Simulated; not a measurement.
**Polymorphs of ScB2**

All numbers below come from DFT PBE, scalar-relativistic, plane waves, PAW. All cells share a 420 eV cutoff and Γ-centred k meshes spaced at most about 0.3 Å⁻¹ (about 0.25 or finer for metals, 2π included). No spin polarisation.

The zero of energy is the elements' standard structures at the same level; no fitted shifts are applied.

Temperature and zero-point effects are left out. The comparison covers the computed candidates alone.

Invented guesses and database cells were relaxed alike, and ends that match in structure were merged. ΔE counts from the first row. Coordination counts B atoms around Sc (those within 1.25 times the shortest such distance or 1.15 times the sum of covalent radii; a plus sign parts nearer from farther groups; a slash parts the counts of unlike sites). The ends were matched against large subsets of the Crystallography Open Database and the Materials Project, so a missing match doesn't prove that a structure is unreported.

```csv
#,reached from,type and space group,atoms,Å³/atom,coordination,ΔE (meV/atom),gap on mesh (eV),in databases,checks
1,a cell as deposited in COD,"AlB2, P6/mmm (No. 191)",3,10.0,Sc 12,0,0.00,COD,no imaginary mode at Γ (other wave vectors untested)
2,Fe2P type (P-62m),P-62m (No. 189),9,11.6,Sc 3+6/9+3,1266,0.00,no match,-
3,MoSi2 (C11b) type (I4/mmm),"MoSi2 (C11b), I4/mmm (No. 139)",3,10.4,Sc 10,1288,0.00,no match,-
4,fluorite type (Fm-3m),"fluorite, Fm-3m (No. 225)",3,13.1,Sc 8,1811,0.00,no match,-
```

The lowest: Space group P6/mmm (No. 191), hexagonal, a = 3.142 Å, c = 3.524 Å. Sc is surrounded by 12 B at 2.53 Å; around B lie 3 B at 1.81 Å and 6 Sc at 2.53 Å. Its energy over the elements is −0.84 eV/atom. It is a structure that the Crystallography Open Database (COD) lists.

```cif
data_structure
_symmetry_space_group_name_H-M 'P6/mmm'
_symmetry_Int_Tables_number 191
_cell_length_a 3.1424
_cell_length_b 3.1424
_cell_length_c 3.5238
_cell_angle_alpha 90.000
_cell_angle_beta 90.000
_cell_angle_gamma 120.000
_cell_volume 30.14
loop_
_atom_site_label
_atom_site_type_symbol
_atom_site_symmetry_multiplicity
_atom_site_Wyckoff_symbol
_atom_site_fract_x
_atom_site_fract_y
_atom_site_fract_z
_atom_site_occupancy
Sc1 Sc 1 a 0.00000 0.00000 0.00000 1
B1 B 2 d 0.33333 0.66667 0.50000 1
```

The second: Space group P-62m (No. 189), hexagonal, a = 5.256 Å, c = 4.373 Å. Sc on a site of symmetry -6 has 3 B at 2.27 Å, 6 B at 2.66 Å and 3 Sc at 3.03 Å; Sc on a site of symmetry -62m is surrounded by 9 B at 2.38–2.51 Å and 3 B at 2.74 Å; around B on its first site lie 2 B at 1.62 Å, 4 Sc at 2.27–2.38 Å and 2 B at 2.69 Å; B on its second site has 1 Sc at 2.51 Å, 6 B at 2.64–2.69 Å and 5 Sc at 2.66–2.74 Å. Counting B atoms around Sc, the first has Sc 12 and the second has Sc 3+6/9+3. The first holds B–B nets (shortest 1.81 Å); the second holds B–B units of three or more atoms (shortest 1.62 Å). Cells relaxed within their symmetry can be saddle points. Some types were kept out of the candidates beforehand, so the set may lack a known form.
